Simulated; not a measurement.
Relaxing W$_{12}$CS$_{24}$

Computed with DFT PBE+D3(BJ), scalar-relativistic, plane waves, PAW. (420 eV cutoff, 2×2×2 k-mesh, Gaussian smearing of 0.01 eV, no spin polarisation)

What was changed: C interstitial, charge +2, atoms relaxed at the host's cell.

Spin-orbit coupling is left out, which matters for the bands and energies of heavy elements.

In a supercell of 37 atoms the defect feels its periodic images, and the cell reads as a metal on the mesh, so a level in the gap can't be told from a carrier in the bands.

Spin polarisation was left out.

Command:

```bash
dft run input.yaml --threads 4 --pin off --max-ram 10240MiB --backend cpu --events-out ev --progress --plain --runs-dir out
```

Input:

```yaml
crystal:
  lattice:
    - [0.0, -10.9455797038, 0.0]
    - [-9.4791500826, 5.4727898519, 0.0]
    - [0.0, 0.0, -16.939467192]
  atoms:
    - { symbol: W, position: [0.6664027458, 0.6661742995, -0.0005680894] }
    - { symbol: W, position: [0.4997859432, 0.8328638964, -0.0005727503] }
    - { symbol: W, position: [0.6664183661, 0.1661871382, -0.0005720435] }
    - { symbol: W, position: [0.4997889994, 0.332864835, -0.0005676726] }
    - { symbol: W, position: [0.3330898352, 0.4994901657, -0.000567093] }
    - { symbol: W, position: [0.1664102297, 0.6661808976, -0.0005657861] }
    - { symbol: W, position: [-0.0002165656, 0.8328597204, -0.0005657484] }
    - { symbol: W, position: [0.3331038224, -0.0005103581, -0.000568236] }
    - { symbol: W, position: [0.1664138648, 0.1661827277, -0.0005668944] }
    - { symbol: W, position: [-0.000211842, 0.3328720499, -0.0005676347] }
    - { symbol: W, position: [0.8330937096, 0.4994908647, -0.0005657327] }
    - { symbol: W, position: [0.8330950699, 0.9994916093, -0.0005716848] }
    - { symbol: S, position: [0.6664421721, 0.4995259132, 0.0926510488] }
    - { symbol: S, position: [0.4997425207, 0.6661790153, 0.0926487499] }
    - { symbol: S, position: [0.6642482779, -0.0015983583, 0.0902118426] }
    - { symbol: S, position: [0.4997568768, 0.1661778268, 0.0926474722] }
    - { symbol: S, position: [0.3331001936, 0.33332471, 0.0914238664] }
    - { symbol: S, position: [0.1664425717, 0.4995305112, 0.0926529351] }
    - { symbol: S, position: [-0.0019631648, 0.6657209858, 0.092936562] }
    - { symbol: S, position: [0.3331025523, 0.8328289887, 0.0926493457] }
    - { symbol: S, position: [0.1668048078, 0.9984780815, 0.0929194212] }
    - { symbol: S, position: [0.9991496867, 0.1670667659, 0.0920620577] }
    - { symbol: S, position: [0.8330980053, 0.3328320672, 0.0926505826] }
    - { symbol: S, position: [0.831469446, 0.8313278273, 0.0916832257] }
    - { symbol: S, position: [0.6664459547, 0.4995261891, 0.9062144833] }
    - { symbol: S, position: [0.4997442296, 0.6661727138, 0.906211935] }
    - { symbol: S, position: [0.6656851902, -0.003913818, 0.9037536225] }
    - { symbol: S, position: [0.4997513691, 0.1661783851, 0.906212847] }
    - { symbol: S, position: [0.3355103401, 0.3367035531, 0.9070627508] }
    - { symbol: S, position: [0.1664437943, 0.4995334166, 0.9062135627] }
    - { symbol: S, position: [0.0005690229, 0.6657066818, 0.9067280245] }
    - { symbol: S, position: [0.3330938287, 0.8328268521, 0.9062125713] }
    - { symbol: S, position: [0.1632749531, 0.9979840065, 0.9059620295] }
    - { symbol: S, position: [1.001669588, 0.1677535133, 0.9065248351] }
    - { symbol: S, position: [0.8331054148, 0.3328429314, 0.9062119382] }
    - { symbol: S, position: [0.8359573345, 0.8316525876, 0.9072145906] }
    - { symbol: C, position: [0.0097626956, -0.0034374688, 0.4914323186] }
  host:
    lattice:
      - [3.1597166942, 0.0, 0.0]
      - [-1.5798583471, 2.7363949259, 0.0]
      - [0.0, 0.0, 16.939467192]
    atoms:
      - { symbol: W, position: [0.3333333333, 0.6666666667, 0.0] }
      - { symbol: S, position: [0.6666666667, 0.3333333333, 0.9069626205] }
      - { symbol: S, position: [0.6666666667, 0.3333333333, 0.0930373795] }
total_charge: 2
basis:
  ecutwfc: 420
  xc_grid: 2
kpoints:
  mp_grid: { grid: [2, 2, 2], shift: [0.0, 0.0, 0.0] }
hamiltonian:
  xc: pbe
  dispersion: d3bj
scf:
  occupations: { method: gaussian, width: 0.01 }
output:
  forces: true
  stress: false
  eigenvalues: true
  charged_corrections:
    defect_position: [0.0, 0.0, 0.5]
    epsilon: [[5.6101, 0.0, 0.0], [0.0, 5.6101, 0.0], [0.0, 0.0, 1.4325]]
  write_density: true
  write_potential: true
  elf: true
  volumetric_format: npy
relax:
  adjacent_minimum: "off"
  f_tol: 0.025
  max_steps: 45
```

F is the free energy.

Steps:

| step | F − F(1) (eV) | largest force component (eV/Å) |
| --- | --- | --- |
| 1 | 0.0000 | 0.577 |
| 2 | -0.0582 | 0.180 |
| 3 | -0.0749 | 0.033 |
| 4 | -0.0759 | 0.003 |
| 5 | -0.0759 | 0.002 |
| 6 | -0.0760 | 0.001 |

Relaxed structure:

```
CELL_PARAMETERS angstrom
0.00000 -10.94558 0.00000
-9.47915 5.47279 0.00000
0.00000 0.00000 -16.93947
ATOMIC_POSITIONS crystal
W 0.66633 0.66602 0.99909
W 0.49971 0.83272 0.99912
W 0.66638 0.16607 0.99912
W 0.49969 0.33271 0.99910
W 0.33302 0.49939 0.99910
W 0.16638 0.66607 0.99909
W 0.99970 0.83272 0.99909
W 0.33307 0.99940 0.99909
W 0.16637 0.16607 0.99909
W 0.99969 0.33276 0.99910
W 0.83301 0.49939 0.99908
W 0.83302 0.99940 0.99912
S 0.66635 0.49937 0.09215
S 0.49969 0.66602 0.09216
S 0.66637 0.99940 0.09218
S 0.49970 0.16606 0.09216
S 0.33302 0.33272 0.09215
S 0.16636 0.49941 0.09215
S 0.99969 0.66606 0.09214
S 0.33303 0.83273 0.09216
S 0.16638 0.99940 0.09214
S 0.99971 0.16609 0.09215
S 0.83304 0.33276 0.09216
S 0.83302 0.83270 0.09214
S 0.66633 0.49937 0.90603
S 0.49968 0.66606 0.90605
S 0.66636 0.99939 0.90607
S 0.49973 0.16606 0.90604
S 0.33302 0.33272 0.90604
S 0.16636 0.49939 0.90604
S 0.99969 0.66606 0.90604
S 0.33308 0.83274 0.90605
S 0.16637 0.99940 0.90605
S 0.99967 0.16606 0.90606
S 0.83301 0.33271 0.90604
S 0.83301 0.83274 0.90606
C 0.01051 0.99691 0.49868
```

The run converged. It took 6.7 min on 4 threads of Oxide Virtual Turin-like Processor (Zen 5), on a shared host, peak memory 7 GiB.